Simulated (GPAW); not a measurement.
# GaP (F-43m) in GPAW: notebook, part 2 of 2

GPAW 26.7.0.

**6. Relaxation of cell and atoms, PBEsol+D4**

run.py

```python
from ase.calculators.mixing import SumCalculator
from ase.filters import FrechetCellFilter
from ase.io import read, write
from ase.optimize import LBFGS
from dftd4.ase import DFTD4
from gpaw import GPAW, PW, setup_paths

setup_paths.insert(0, '.')

atoms = read('GaP.xyz')

calc = GPAW(mode=PW(600),
            xc='PBEsol',
            kpts={'size': (8, 8, 8), 'gamma': True},
            occupations={'name': 'fermi-dirac', 'width': 0.05},
            nbands=11,
            convergence={'density': 1e-05, 'forces': 0.0001},
            maxiter=150,
            txt='gpaw.txt')
atoms.calc = SumCalculator([calc, DFTD4(method='pbesol')])
opt = LBFGS(FrechetCellFilter(atoms), trajectory='relax.traj', logfile='-')
done = opt.run(fmax=0.01, steps=100)
calc.write('gs.gpw')
write('result.traj', atoms)
print('Converged:', done)
print('Cell:', atoms.cell.cellpar().round(4))
print('Volume:', round(atoms.get_volume(), 4))
print(atoms.get_scaled_positions().round(5))
```

GaP.xyz

```xyz
2
Lattice="0.0000000000 2.7252500000 2.7252500000 2.7252500000 0.0000000000 2.7252500000 2.7252500000 2.7252500000 0.0000000000" Properties=species:S:1:pos:R:3 pbc="T T T"
Ga     0.0000000000      0.0000000000      0.0000000000
P      4.0878750000      4.0878750000      4.0878750000
```

Potentials or basis: PAW data sets generated in the run's folder for this functional, pw.

Started as:

```
gpaw-setup -f PBEsol Ga P
OMP_NUM_THREADS=1 python run.py
```

gpaw.txt:

```text
__  _  _
 | _ |_)|_||  |
 |__||  | ||/\| - 26.7.0

Input parameters:
  mode=PW(ecut=600.0),
  convergence={'density': 1e-05, 'forces': 0.0001},
  kpts=MonkhorstPack(size=(8, 8, 8), gamma=True),
  maxiter=150,
  nbands=11,
  occupations=Occupations(name='fermi-dirac', width=0.05),
  xc=XC(name='PBEsol')

Diagonalizing LCAO Hamiltonian
Converting LCAO to pw mode

                    P

       Ga

Atoms  # Å, Bohr magnetons
|   | symbol |        x |        y |        z |    initial magnetic moments |
|---|--------|----------|----------|----------|-----------------------------|
| 0 |     Ga | 0.000000 | 0.000000 | 0.000000 | ( 0.0000,  0.0000,  0.0000) |
| 1 |      P | 4.087875 | 4.087875 | 4.087875 | ( 0.0000,  0.0000,  0.0000) |

Unit cell  # Å
| periodic |        x |        y |        z |  lengths |    angles |
|----------|----------|----------|----------|----------|-----------|
|      yes | 0.000000 | 2.725250 | 2.725250 | 3.854086 | 60.000000 |
|      yes | 2.725250 | 0.000000 | 2.725250 | 3.854086 | 60.000000 |
|      yes | 2.725250 | 2.725250 | 0.000000 | 3.854086 | 60.000000 |

Number of symmetries: 24
Symmetry operations  # r_c * U_cc + t_c -> r_c
|    | kind |            matrix            |
|----|------|------------------------------|
|  0 |  E   |  1, 0, 0,  0, 1, 0,  0, 0, 1 |
|  1 |  σ   |  1, 0, 0,  0, 0, 1,  0, 1, 0 |
|  2 |  σ   |  1, 0,-1,  0, 1,-1,  0, 0,-1 |
|  3 |  C3  |  1, 0,-1,  0, 0,-1,  0, 1,-1 |
|  4 |  C3  |  1,-1, 0,  0,-1, 1,  0,-1, 0 |
|  5 |  σ   |  1,-1, 0,  0,-1, 0,  0,-1, 1 |
|  6 |  σ   |  0, 1, 0,  1, 0, 0,  0, 0, 1 |
|  7 |  C3  |  0, 1, 0,  0, 0, 1,  1, 0, 0 |
|  8 |  C2  |  0, 1,-1,  1, 0,-1,  0, 0,-1 |
|  9 |  S4  |  0, 1,-1,  0, 0,-1,  1, 0,-1 |
| 10 |  C3  |  0, 0, 1,  1, 0, 0,  0, 1, 0 |
| 11 |  σ   |  0, 0, 1,  0, 1, 0,  1, 0, 0 |
| 12 |  S4  |  0, 0,-1,  1, 0,-1,  0, 1,-1 |
| 13 |  C3  |  0, 0,-1,  0, 1,-1,  1, 0,-1 |
| 14 |  S4  |  0,-1, 1,  1,-1, 0,  0,-1, 0 |
| 15 |  C2  |  0,-1, 1,  0,-1, 0,  1,-1, 0 |
| 16 |  C3  |  0,-1, 0,  1,-1, 0,  0,-1, 1 |
| 17 |  S4  |  0,-1, 0,  0,-1, 1,  1,-1, 0 |
| 18 |  S4  | -1, 1, 0, -1, 0, 1, -1, 0, 0 |
| 19 |  C3  | -1, 1, 0, -1, 0, 0, -1, 0, 1 |
| 20 |  C3  | -1, 0, 1, -1, 1, 0, -1, 0, 0 |
| 21 |  S4  | -1, 0, 1, -1, 0, 0, -1, 1, 0 |
| 22 |  σ   | -1, 0, 0, -1, 1, 0, -1, 0, 1 |
| 23 |  C2  | -1, 0, 0, -1, 0, 1, -1, 1, 0 |
[... 180 lines left out ...]
Gap: 1.527 eV
Transition (v -> c):
  (s=0, k=0, n=3, [0.00, 0.00, 0.00]) -> (s=0, k=24, n=4, [0.50, 0.50, 0.00])
Direct/indirect transitions are different
Direct gap: 1.813 eV
Transition at: (s=0, k=0, n=3, [0.00, 0.00, 0.00])

Stress tensor  # eV/Ang^3
|         x |         y |         z |
|-----------|-----------|-----------|
| -0.009639 |  0.000000 |  0.000000 |
|  0.000000 | -0.009639 |  0.000000 |
|  0.000000 |  0.000000 | -0.009639 |

Forces  # eV/Ang
|       x |        y |        z |
|---------|----------|----------|
| 0.00000 | -0.00000 | -0.00000 |  # Ga   0
| 0.00000 | -0.00000 | -0.00000 |  # P    1

Diagonalizing LCAO Hamiltonian
Converting LCAO to pw mode

                    P

       Ga

Atoms  # Å, Bohr magnetons
|   | symbol |         x |         y |         z |    initial magnetic moments |
|---|--------|-----------|-----------|-----------|-----------------------------|
| 0 |     Ga | -0.000000 | -0.000000 | -0.000000 | ( 0.0000,  0.0000,  0.0000) |
| 1 |      P |  4.087146 |  4.087146 |  4.087146 | ( 0.0000,  0.0000,  0.0000) |

Unit cell  # Å
| periodic |        x |        y |        z |  lengths |    angles |
|----------|----------|----------|----------|----------|-----------|
|      yes | 0.000000 | 2.724764 | 2.724764 | 3.853398 | 60.000000 |
|      yes | 2.724764 | 0.000000 | 2.724764 | 3.853398 | 60.000000 |
|      yes | 2.724764 | 2.724764 | 0.000000 | 3.853398 | 60.000000 |

Number of symmetries: 6
Symmetry operations  # r_c * U_cc + t_c -> r_c
|   | kind |            matrix            |
|---|------|------------------------------|
| 0 |  E   |  1, 0, 0,  0, 1, 0,  0, 0, 1 |
| 1 |  σ   |  1, 0, 0,  0, 0, 1,  0, 1, 0 |
| 2 |  σ   |  0, 1, 0,  1, 0, 0,  0, 0, 1 |
| 3 |  C3  |  0, 1, 0,  0, 0, 1,  1, 0, 0 |
| 4 |  C3  |  0, 0, 1,  1, 0, 0,  0, 1, 0 |
| 5 |  σ   |  0, 0, 1,  0, 1, 0,  1, 0, 0 |

BZ-sampling:
  Number of BZ points: 512
  Number of IBZ points: 65

  Monkhorst-Pack size: [8, 8, 8]
  Monkhorst-Pack shift: [0.0625, 0.0625, 0.0625]

K-points  # in reciprocal-cell coordinates
|     |                                coordinates |     weight |
|-----|--------------------------------------------|------------|
|   0 | (  0.00000000,   0.00000000,   0.00000000) | 0.00195312 |
|   1 | (  0.12500000,   0.00000000,  -0.12500000) | 0.01171875 |
|   2 | (  0.12500000,   0.00000000,   0.00000000) | 0.01171875 |
|   3 | (  0.12500000,   0.12500000,  -0.12500000) | 0.01171875 |
|   4 | (  0.12500000,   0.12500000,   0.00000000) | 0.01171875 |
|   5 | (  0.12500000,   0.12500000,   0.12500000) | 0.00390625 |
|   6 | (  0.25000000,  -0.12500000,  -0.12500000) | 0.01171875 |
|   7 | (  0.25000000,   0.00000000,  -0.25000000) | 0.01171875 |
|   8 | (  0.25000000,   0.00000000,  -0.12500000) | 0.02343750 |
|   9 | (  0.25000000,   0.00000000,   0.00000000) | 0.01171875 |
| ... |                                            |            |
|  64 | (  0.50000000,   0.50000000,   0.50000000) | 0.00195312 |
[... 157 lines left out ...]
Gap: 1.526 eV
Transition (v -> c):
  (s=0, k=0, n=3, [0.00, 0.00, 0.00]) -> (s=0, k=60, n=4, [0.50, 0.50, 0.00])
Direct/indirect transitions are different
Direct gap: 1.818 eV
Transition at: (s=0, k=0, n=3, [0.00, 0.00, 0.00])

Stress tensor  # eV/Ang^3
|         x |         y |         z |
|-----------|-----------|-----------|
| -0.009955 | -0.000000 | -0.000000 |
| -0.000000 | -0.009955 | -0.000000 |
| -0.000000 | -0.000000 | -0.009955 |

Forces  # eV/Ang
|        x |        y |        z |
|----------|----------|----------|
| -0.00000 | -0.00000 | -0.00000 |  # Ga   0
|  0.00000 |  0.00000 |  0.00000 |  # P    1

Interpolating wave functions to new cell

                    P

       Ga

Atoms  # Å, Bohr magnetons
|   | symbol |         x |         y |         z |    initial magnetic moments |
|---|--------|-----------|-----------|-----------|-----------------------------|
| 0 |     Ga | -0.000000 | -0.000000 | -0.000000 | ( 0.0000,  0.0000,  0.0000) |
| 1 |      P |  4.084925 |  4.084925 |  4.084925 | ( 0.0000,  0.0000,  0.0000) |

Unit cell  # Å
| periodic |        x |        y |        z |  lengths |    angles |
|----------|----------|----------|----------|----------|-----------|
|      yes | 0.000000 | 2.723283 | 2.723283 | 3.851304 | 59.999999 |
|      yes | 2.723283 | 0.000000 | 2.723283 | 3.851304 | 59.999999 |
|      yes | 2.723283 | 2.723283 | 0.000000 | 3.851304 | 59.999999 |

Number of symmetries: 6
Symmetry operations  # r_c * U_cc + t_c -> r_c
|   | kind |            matrix            |
|---|------|------------------------------|
| 0 |  E   |  1, 0, 0,  0, 1, 0,  0, 0, 1 |
| 1 |  σ   |  1, 0, 0,  0, 0, 1,  0, 1, 0 |
| 2 |  σ   |  0, 1, 0,  1, 0, 0,  0, 0, 1 |
| 3 |  C3  |  0, 1, 0,  0, 0, 1,  1, 0, 0 |
| 4 |  C3  |  0, 0, 1,  1, 0, 0,  0, 1, 0 |
| 5 |  σ   |  0, 0, 1,  0, 1, 0,  1, 0, 0 |

BZ-sampling:
  Number of BZ points: 512
  Number of IBZ points: 65

  Monkhorst-Pack size: [8, 8, 8]
  Monkhorst-Pack shift: [0.0625, 0.0625, 0.0625]

K-points  # in reciprocal-cell coordinates
|     |                                coordinates |     weight |
|-----|--------------------------------------------|------------|
|   0 | (  0.00000000,   0.00000000,   0.00000000) | 0.00195312 |
|   1 | (  0.12500000,   0.00000000,  -0.12500000) | 0.01171875 |
|   2 | (  0.12500000,   0.00000000,   0.00000000) | 0.01171875 |
|   3 | (  0.12500000,   0.12500000,  -0.12500000) | 0.01171875 |
|   4 | (  0.12500000,   0.12500000,   0.00000000) | 0.01171875 |
|   5 | (  0.12500000,   0.12500000,   0.12500000) | 0.00390625 |
|   6 | (  0.25000000,  -0.12500000,  -0.12500000) | 0.01171875 |
|   7 | (  0.25000000,   0.00000000,  -0.25000000) | 0.01171875 |
|   8 | (  0.25000000,   0.00000000,  -0.12500000) | 0.02343750 |
|   9 | (  0.25000000,   0.00000000,   0.00000000) | 0.01171875 |
| ... |                                            |            |
|  64 | (  0.50000000,   0.50000000,   0.50000000) | 0.00195312 |
[... 155 lines left out ...]
Gap: 1.523 eV
Transition (v -> c):
  (s=0, k=0, n=3, [0.00, 0.00, 0.00]) -> (s=0, k=60, n=4, [0.50, 0.50, 0.00])
Direct/indirect transitions are different
Direct gap: 1.831 eV
Transition at: (s=0, k=0, n=3, [0.00, 0.00, 0.00])

Stress tensor  # eV/Ang^3
|         x |         y |         z |
|-----------|-----------|-----------|
| -0.010920 |  0.000000 |  0.000000 |
|  0.000000 | -0.010920 |  0.000000 |
|  0.000000 |  0.000000 | -0.010920 |

Forces  # eV/Ang
|        x |        y |        z |
|----------|----------|----------|
|  0.00000 |  0.00000 |  0.00000 |  # Ga   0
| -0.00000 | -0.00000 | -0.00000 |  # P    1

# Writing to gs.gpw (mode='')
```

What came out:

```yaml
Free_energy: -10.2984 eV
Relaxed_volume: 20.20 Å³/atom
Relaxed_cell: a = 3.851 Å, b = 3.851 Å, c = 3.851 Å, α = 60.00°, β = 60.00°, γ = 60.00°
Space_group_after_relaxing_to_0.05_Å: F-43m (No. 216)
Energy_gained_by_relaxing: 0.0 meV/atom
Ionic_steps: 3
Pressure_after_relaxing: 0.0 GPa
Band_gap_on_the_k_mesh: 1.52 eV, indirect (least direct gap 1.83 eV)
Dispersion_energy_per_atom: -0.237 eV
```

Final structure:
```
Ga P
1.0
     0.00000    2.72328    2.72328
     2.72328    0.00000    2.72328
     2.72328    2.72328    0.00000
Ga P
1 1
Direct
  0.00000 0.00000 0.00000
  0.75000 0.75000 0.75000
```

Levels at points of the mesh, in eV from the valence-band top:
```
           k point  band 2  band 3  band 4  band 5  band 6  band 7
(0.00, 0.00, 0.00)    0.00    0.00    0.00    1.83    3.87    3.87
(0.50, 0.00, 0.00)   -6.67   -1.12   -1.12    1.64    4.68    4.68
(0.50, 0.50, 0.00)   -6.78   -2.70   -2.70    1.52    1.74   10.60
(0.50, 0.50, 0.50)   -6.67   -1.12   -1.12    1.64    4.68    4.68
```

Caveat: the data sets keep Ga 3d, Li 1s and Be 1s frozen, and some such compounds lay over 1.5 % in volume off other programs; the real-space grid changes only in steps as the cell moves.

**7. Summary**

| task | level | potentials or basis | cell | smearing | optimizer | fmax | max steps | convergence | gap on the mesh (eV) | pressure (GPa) | relaxed volume (Å³/atom) |
| --- | --- | --- | --- | --- | --- | --- | --- | --- | --- | --- | --- |
| single point | PBE | GPAW PAW data sets (gpaw-data 1.2.1), pw | as given | gaussian 0.028 eV | - | - | - | - | 1.67 | 4.5 | - |
| relaxation of cell and atoms | PBE+D3(BJ) | GPAW PAW data sets (gpaw-data 1.2.1), pw | relaxed | fermi-dirac 0.05 eV | BFGS | 0.02 eV/Å | 100 | density=1e-05 forces=0.0001 | 1.66 | 0.0 | 20.65 |
| relaxation of cell and atoms | PBE+D4 | GPAW PAW data sets (gpaw-data 1.2.1), pw | relaxed | fermi-dirac 0.05 eV | BFGS | 0.02 eV/Å | 40 | density=1e-05 forces=0.0001 | 1.68 | 0.0 | 20.51 |
| relaxation of cell and atoms | PBEsol+D3(BJ) | PAW data sets generated in the run's folder for this functional, pw | relaxed | fermi-dirac 0.05 eV | BFGS | 0.05 eV/Å | 100 | density=1e-05 forces=0.0001 | 1.51 | 0.0 | 20.09 |
| relaxation of cell and atoms | PBEsol+D4 | PAW data sets generated in the run's folder for this functional, pw | relaxed | fermi-dirac 0.05 eV | LBFGS | 0.01 eV/Å | 100 | density=1e-05 forces=0.0001 | 1.52 | 0.0 | 20.20 |

Alike in all rows: no spin polarisation; k mesh 8 × 8 × 8; cutoff (eV) 600.

Caveats: the data sets keep Ga 3d, Li 1s and Be 1s frozen, and some such compounds lay over 1.5 % in volume off other programs; the real-space grid changes only in steps as the cell moves (some runs).

Absolute energies hang on the potentials; compare differences alone.

**8. Comparison with measurements**

Step 2. A measured gap of GaP is 2.34 eV (indirect; 10 K; quoted in “Stacking defects in GaP nanowires: Electronic structure and optical properties”, 2018, arxiv:1810.01194); the calculated 1.67 eV misses it by -0.67 eV. Spin-orbit coupling on Ga is left out. The value is that of PBE on a finite k mesh, which can miss the band edges, without temperature or zero-point motion. Semilocal functionals fall short of measured gaps as a rule.
